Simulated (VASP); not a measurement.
# NiH (Fm-3m) in VASP: a series of runs, part 2 of 2

VASP 6.6.1.

### Step 6. Single point, PBE, collinear spin, typed start

This run uses another cell than the first one, of 6.22 Å³/atom, 0.964 times its volume.

The input, INCAR:

```
ALGO = Fast
EDIFF = 1E-6
ENCUT = 520
GGA = PE
ISIF = 2
ISMEAR = 0
ISPIN = 2
LASPH = True
LCHARG = False
LMAXMIX = 4
LORBIT = 11
LREAL = False
LWAVE = False
MAGMOM = 2 0
NBANDS = 16
NELM = 150
PREC = Accurate
SIGMA = 0.1
```

The input, KPOINTS:

```
k-points
0
Gamma
  8 8 8
```

The input, POSCAR:

```
NiH
1.0
    0.0000000000      1.8386712457      1.8386712457
    1.8386712457      0.0000000000      1.8386712457
    1.8386712457      1.8386712457      0.0000000000
Ni H
1 1
Direct
    0.0000000000      0.0000000000      0.0000000000
    0.5000000000      0.5000000000      0.5000000000
```

Potentials or basis: VASP PAW PBE potentials, release 64 (Ni, H).

Command:

```console
$ cat potpaw_PBE.64/Ni/POTCAR potpaw_PBE.64/H/POTCAR > POTCAR
$ mpirun -np 1 vasp_std > vasp.out
```

OUTCAR:

```text
EDIFF = 1E-6
   ENCUT = 520
   GGA = PE
   ISIF = 2
   ISMEAR = 0
   ISPIN = 2
   LASPH = True
   LORBIT = 11
   LREAL = False
   NELM = 150
   PREC = Accurate

 ion  position               nearest neighbor table
   1  0.000  0.000  0.000-   2 1.84   2 1.84   2 1.84   2 1.84   2 1.84   2 1.84
   2  0.500  0.500  0.500-   1 1.84   1 1.84   1 1.84   1 1.84   1 1.84   1 1.84

  LATTYP: Found a face centered cubic cell.
 ALAT       =     3.6773424914

  Lattice vectors:

 A1 = (   0.0000000000,   1.8386712457,   1.8386712457)
 A2 = (   1.8386712457,   0.0000000000,   1.8386712457)
 A3 = (   1.8386712457,   1.8386712457,   0.0000000000)

Analysis of symmetry for initial positions (statically):
=====================================================================
 Subroutine PRICEL returns:
 Original cell was already a primitive cell.

 Routine SETGRP: Setting up the symmetry group for a
 face centered cubic supercell.

 Subroutine GETGRP returns: Found 48 space group operations
 (whereof 48 operations were pure point group operations)
 out of a pool of 48 trial point group operations.

The static configuration has the point symmetry O_h .

Analysis of symmetry for dynamics (positions and initial velocities):
=====================================================================
 Subroutine PRICEL returns:
 Original cell was already a primitive cell.

 Routine SETGRP: Setting up the symmetry group for a
 face centered cubic supercell.

 Subroutine GETGRP returns: Found 48 space group operations
 (whereof 48 operations were pure point group operations)
 out of a pool of 48 trial point group operations.

The dynamic configuration has the point symmetry O_h .

Analysis of structural, dynamic, and magnetic symmetry:
=====================================================================
 Subroutine PRICEL returns:
 Original cell was already a primitive cell.

 Routine SETGRP: Setting up the symmetry group for a
 face centered cubic supercell.

 Subroutine GETGRP returns: Found 48 space group operations
 (whereof 48 operations were pure point group operations)
 out of a pool of 48 trial point group operations.

The overall configuration has the point symmetry O_h .

 Subroutine INISYM returns: Found 48 space group operations
 (whereof 48 operations are pure point group operations),
 and found     1 'primitive' translations

----------------------------------------------------------------------------------------

                                     Primitive cell

  volume of cell :      12.4320

  direct lattice vectors                    reciprocal lattice vectors
     0.000000000  1.838671246  1.838671246    -0.271935508  0.271935508  0.271935508
     1.838671246  0.000000000  1.838671246     0.271935508 -0.271935508  0.271935508
     1.838671246  1.838671246  0.000000000     0.271935508  0.271935508 -0.271935508

  length of vectors
     2.600273812  2.600273812  2.600273812     0.471006117  0.471006117  0.471006117

  position of ions in fractional coordinates (direct lattice)
     0.000000000  0.000000000  0.000000000
     0.500000000  0.500000000  0.500000000

  ion indices of the primitive-cell ions
   primitive index   ion index
                 1           1
                 2           2

----------------------------------------------------------------------------------------
[... 70 lines left out ...]
   EDIFF  = 0.1E-05   stopping-criterion for ELM
   LREAL  =      F    real-space projection
   EDIFFG = 0.1E-04   stopping-criterion for IOM
   NSW    =      0    number of steps for IOM
   IBRION =     -1    ionic relax: 0-MD 1-quasi-New 2-CG
   NFREE  =      0    steps in history (QN), initial steepest desc. (CG)
   ISIF   =      2    stress and relaxation
   ISYM   =      2    0-nonsym 1-usesym 2-fastsym
   POTIM  = 0.5000    time-step for ionic-motion
   TEBEG  =    0.0;   TEEND  =   0.0 temperature during run
   PSTRESS=    0.0 pullay stress
   NELECT =      11.0000    total number of electrons
   NUPDOWN=      -1.0000    fix difference up-down
   EMIN   =  10.00;   EMAX   =-10.00  energy-range for DOS
   EFERMI =   0.00;   METHOD = LEGACY
   ISMEAR =     0;   SIGMA  =   0.10  broadening in eV -4-tet -1-fermi 0-gaus
   EFERMI_NEDOS =   21; number of points for ismear=-14 and -15
   IALGO  =     68    algorithm
   IMIX   =      4    mixing-type and parameters
     AMIX     =   0.40;   BMIX     =  1.00
     AMIX_MAG =   1.60;   BMIX_MAG =  1.00
  volume/ion in A,a.u.               =       6.22        41.95
  Fermi-wavevector in a.u.,A,eV,Ry     =   1.571659  2.970005 33.607912  2.470112
  Thomas-Fermi vector in A             =   2.673210
   LORBIT       =     11    0 simple, 1 ext, 2 COOP (PROOUT), +10 PAW based schemes
   GGA     = PE    functional components
   LHFCALC =     F    Hartree Fock is set to
   AEXX    =    0.0000 exact exchange contribution
   IVDW    =     0    specifies the selected vdW correction
   LEPSILON=     F    determine dielectric tensor
   LRPA    =     F    only Hartree local field effects (RPA)
 spin polarized calculation
 RMM-DIIS sequential band-by-band and
 Gauss-broadening in eV      SIGMA  =   0.10
  energy-cutoff  :      520.00
  volume of cell :       12.43
 maximum number of plane-waves:       344
   NGX =  9   NGY =  9   NGZ =  9

 number of electron      11.0000008 magnetization       0.0731712

 number of electron      11.0000008 magnetization      -0.0010043

 Free energy of the ion-electron system (eV)
  ---------------------------------------------------
  ext. energy  EPLUGINS =         0.00000000
  ---------------------------------------------------
  free energy    TOTEN  =        -8.93158592 eV

  energy without entropy =       -8.92503126  energy(sigma->0) =       -8.92830859

 E-fermi :   9.6496     XC(G=0): -13.3186

 val. band max:        9.6477526714   @ k =   0.5000   0.2500   0.1250
 cond. band min:       9.6737221044   @ k =  -0.2500   0.2500   0.0000
 fundamental gap:      0.0259694331
 Fermi energy:         9.6495736420

 spin component 1

 k-point     1 :       0.0000    0.0000    0.0000
  band No.  band energies     occupation
      1      -2.9670      1.00000
      2       7.4948      1.00000
      3       7.4948      1.00000
      4       7.4948      1.00000
      5       8.3581      1.00000
      6       8.3581      1.00000
[... 435 lines left out ...]
      5       9.0308      1.00000
      6      10.1452      0.00000
[... 8 lines left out ...]
     15      46.8702      0.00000
     16      51.0701      0.00000

 [... further k-points ...]

 spin component 2

 k-point     1 :       0.0000    0.0000    0.0000
  band No.  band energies     occupation
      1      -2.9673      1.00000
      2       7.4941      1.00000
      3       7.4941      1.00000
      4       7.4941      1.00000
      5       8.3572      1.00000
      6       8.3572      1.00000
[... 435 lines left out ...]
      5       9.0300      1.00000
      6      10.1444      0.00000
[... 8 lines left out ...]
     15      46.8722      0.00000
     16      51.0698      0.00000

 [... further k-points ...]

------------------------ aborting loop because EDIFF is reached ----------------------------------------

  FORCE on cell =-STRESS in cart. coord.  units (eV):
  Direction    XX          YY          ZZ          XY          YZ          ZX
  --------------------------------------------------------------------------------------
  -------------------------------------------------------------------------------------
  Total        0.6211886      0.6211886      0.6211886      0.0000000      0.0000000      0.0000000
  in kB       80.0556222     80.0556222     80.0556222      0.0000000      0.0000000      0.0000000
  external PRESSURE =      80.0556222 kB  Pullay stress =       0.0000000 kB

 VOLUME and BASIS-vectors are now :
 -----------------------------------------------------------------------------
  energy-cutoff  :      520.00
  volume of cell :       12.43
      direct lattice vectors                 reciprocal lattice vectors
     0.000000000  1.838671246  1.838671246    -0.271935508  0.271935508  0.271935508
     1.838671246  0.000000000  1.838671246     0.271935508 -0.271935508  0.271935508
     1.838671246  1.838671246  0.000000000     0.271935508  0.271935508 -0.271935508

 POSITION                                       TOTAL-FORCE (eV/Angst)
 -----------------------------------------------------------------------------------
      0.00000      0.00000      0.00000         0.000000      0.000000      0.000000
      1.83867      1.83867      1.83867        -0.000000     -0.000000     -0.000000
 -----------------------------------------------------------------------------------
    total drift:                                0.000000     -0.000000     -0.000000

  FREE ENERGIE OF THE ION-ELECTRON SYSTEM (eV)
  ---------------------------------------------------
  free  energy   TOTEN  =        -8.9315859205 eV

  energy  without entropy=       -8.9250312553  energy(sigma->0) =       -8.92830859

 total charge

# of ion       s       p       d       tot
------------------------------------------
    1        0.412   0.535   8.510   9.458
    2        0.500   0.038   0.000   0.538
--------------------------------------------------
tot          0.912   0.573   8.510   9.996

 magnetization (x)

# of ion       s       p       d       tot
------------------------------------------
    1       -0.000  -0.000  -0.001  -0.001
    2       -0.000   0.000   0.000  -0.000
--------------------------------------------------
tot         -0.000  -0.000  -0.001  -0.001
```

stdout:

```text
POSCAR found type information on POSCAR NiH
 POSCAR found :  2 types and       2 ions
 scaLAPACK will be used
 LDA part: xc-table for (Slater+PW92), standard interpolation
 POSCAR, INCAR and KPOINTS ok, starting setup
 FFT: planning ... GRIDC
 FFT: planning ... GRID_SOFT
 FFT: planning ... GRID
 WAVECAR not read
 entering main loop
WARNING in EDDRMM: call to ZHEGV failed, returncode =   6  3     15
```

Run time: 11 s. Hardware: 1 thread of Intel Xeon Platinum 8375C at 2.90GHz (Ice Lake), shared host; peak memory 0.14 GiB.

Results:

| Property | Result |
| --- | --- |
| Free energy | -8.9316 eV |
| Pressure | 8.0 GPa |
| Band gap on the k mesh | none (metal or under the smearing width) |
| Net moment | 0.00 μB per cell |
| Valence electrons inside the program's atomic spheres | Ni 9.46; H 0.54 |

Caveat: the k mesh is coarse (spacing up to 0.37 Å⁻¹), so the values aren't converged; the starting moments collapsed, and a magnetic state may lie lower.

### Step 7. Summary

```tsv
cell	k mesh	gap on the mesh (eV)	pressure (GPa)
biaxial strain in the a-b plane, c and atoms relaxed: -4.5 %	16 × 16 × 12	none	16.2
Fm-3m, 6.45 Å³/atom	20 × 20 × 20	none	0.0
Fm-3m, 6.06 Å³/atom	20 × 20 × 20	none	14.0
```

Alike in all rows: task single point; level PBE; potentials or basis VASP PAW PBE potentials, release 64 (Ni, H); no spin polarisation; cutoff (eV) 520; smearing gaussian 0.1 eV.

Caveats: so large a pressure means that the cell lies far from this level's equilibrium, or that cutoff or potentials fall short (some runs).

Absolute energies hang on the potentials; compare differences alone.
